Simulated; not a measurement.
RuAs₂ (Pnnm) from a database of computed structures at its r2SCAN geometry, run in a plane-wave code at 2 levels of theory. No magnetic order and no zero-point or thermal motion.

The LDA input:
```yaml
crystal:
  lattice:
    - [5.4355947384, 0.0, 0.0]
    - [0.0, 6.2025256542, 0.0]
    - [0.0, 0.0, 3.0002040733]
  atoms:
    - { symbol: As, position: [0.3291362018, 0.8667215645, 0.5] }
    - { symbol: As, position: [0.6708637982, 0.1332784355, 0.5] }
    - { symbol: As, position: [0.1708637982, 0.3667215645, 0.0] }
    - { symbol: As, position: [0.8291362018, 0.6332784355, 0.0] }
    - { symbol: Ru, position: [0.5, 0.5, 0.5] }
    - { symbol: Ru, position: [0.0, 0.0, 0.0] }
kpoints:
  mp_grid: { grid: [6, 4, 8] }
  band_path:
    path:
      - [0.0, 0.0, 0.0]
      - [0.5, 0.0, 0.0]
      - [0.5, 0.5, 0.0]
      - [0.0, 0.5, 0.0]
      - [0.0, 0.0, 0.5]
      - [0.5, 0.0, 0.5]
      - [0.5, 0.5, 0.5]
      - [0.0, 0.5, 0.5]
      - [-0.5, -0.5, 0.15625]
      - [0.0, 0.0, 0.247396]
      - [0.0, 0.25, 0.25]
    npoints: 1
hamiltonian:
  xc: lda
scf:
  occupations: { method: fixed }
  n_extra_bands: 5
output:
  forces: true
  stress: true
  eigenvalues: true
```

Main results, then, where recorded, the levels near the gap in eV from the Fermi energy (columns number the bands from 0), one row a point of the path (Γ, X, S, Y, Z, U, R, T, S–R (0.31), Γ–Z (0.49), (0, 1/4, 1/4)):
```
Crystal: 6 atoms, lattice volume = 101.150 Å³
Symmetry: 8 space group operations
Space group: Pnnm (ITA 58)
```
```
Basis set: ecut = 420 eV, 1973 PW (Γ)
k-points: 60 of 192
SCF converged after 7 iterations
Free energy (F): -30613.778693 eV
Fermi energy:    14.598667 eV
--- Forces (eV/Å), atoms counted from 1 ---
  atom   1  As    -0.11215    -0.15885      0.00000
  atom   2  As      0.11215      0.15885      0.00000
  atom   3  As      0.11215    -0.15885      0.00000
  atom   4  As    -0.11215      0.15885      0.00000
  atom   5  Ru      0.00000      0.00000      0.00000
  atom   6  Ru      0.00000      0.00000      0.00000
--- Stress (GPa, compression-positive) ---
       -5.645276       0.000000       0.000000
        0.000000      -6.462655       0.000000
        0.000000       0.000000      -5.998336
  P = ⅓ Tr σ = -6.0354 GPa (-60.354 kbar)
```
```tsv
band_42	band_43	band_44	band_45	band_46	band_47	band_48
-0.981	-0.475	-0.386	-0.258	1.969	2.660	3.679
-0.761	-0.761	-0.429	-0.429	3.509	3.509	4.075
-0.532	-0.532	-0.317	-0.317	1.983	1.983	4.190
-0.497	-0.497	-0.311	-0.311	2.959	2.959	3.138
-1.017	-1.017	-0.544	-0.544	1.115	1.115	2.634
-1.573	-1.573	-0.921	-0.921	1.657	1.657	2.766
-1.360	-1.360	-0.048	-0.048	1.204	1.204	2.912
-1.561	-1.561	-0.049	-0.049	1.091	1.091	1.329
-0.620	-0.620	0.048	0.048	1.552	1.552	2.907
-1.158	-0.882	-0.804	-0.763	0.464	0.955	2.585
-1.308	-0.999	-0.399	-0.171	0.586	1.028	2.783
```

LDA gives an indirect gap of 0.42 eV, from S–R (0.31 of the way from S) to Γ–Z (0.49 of the way from Γ); the least direct gap is 0.76 eV at k = (0, 1/4, 1/4).

**Question.** In the first input these blocks are replaced (the band path and keys that only write files left aside):
```yaml
hamiltonian:
  xc: pbe
scf:
  occupations: { method: fermi_dirac, width: 0.02 }
  n_extra_bands: 10
magnetization:
  noncollinear: true
  spin_orbit: true
```
What comes out?

**Answer.**
```
Basis set: ecut = 420 eV, 1973 PW (Γ)
k-points: 60 of 192
SCF converged after 9 iterations
Free energy (F): -31187.854889 eV
Fermi energy:    15.174519 eV
--- Forces (eV/Å), atoms counted from 1 ---
  atom   1  As      0.04566    -0.14931      0.00000
  atom   2  As    -0.04566      0.14931      0.00000
  atom   3  As    -0.04566    -0.14931      0.00000
  atom   4  As      0.04566      0.14931      0.00000
  atom   5  Ru      0.00000      0.00000      0.00000
  atom   6  Ru      0.00000      0.00000      0.00000
--- Stress (GPa, compression-positive) ---
        3.980703       0.000000       0.000000
        0.000000       2.969269       0.000000
        0.000000       0.000000       2.256776
  P = ⅓ Tr σ = 3.0689 GPa (30.689 kbar)
```
The PBE+SOC gap is indirect, 0.45 eV (S–R (0.31 of the way from S) to Γ–Z (0.49 of the way from Γ)), below the direct gap of 0.79 eV at k = (0, 1/4, 1/4). The mean pressure at these positions is +3.07 GPa, compression counted positive.

Totals of different functionals, or with and without spin-orbit coupling, can't be compared.

Only the levels marked +SOC include spin-orbit coupling.

Run times: 5 timed runs behind this (inputs of 6 atoms) took 8.2 to 56 s of wall time each (median 25 s), on 2 threads of AMD EPYC 7R13 (Zen 3), plus one NVIDIA H100 GPU for one of the runs. Of these: LDA single point, 8.2 s on 2 threads; PBE band structure, 15 s on 2 threads; PBE relaxation, 25 s on 2 threads; r2SCAN relaxation, 56 s on 2 threads. Launch command of the longest: `dft run input.yaml --threads 2 --pin off --max-ram 29491MiB --backend cpu --events-out ev --progress --plain --runs-dir out`. This isn't a like-for-like benchmark. The hosts were shared, so the times are rough. The program was a development build.
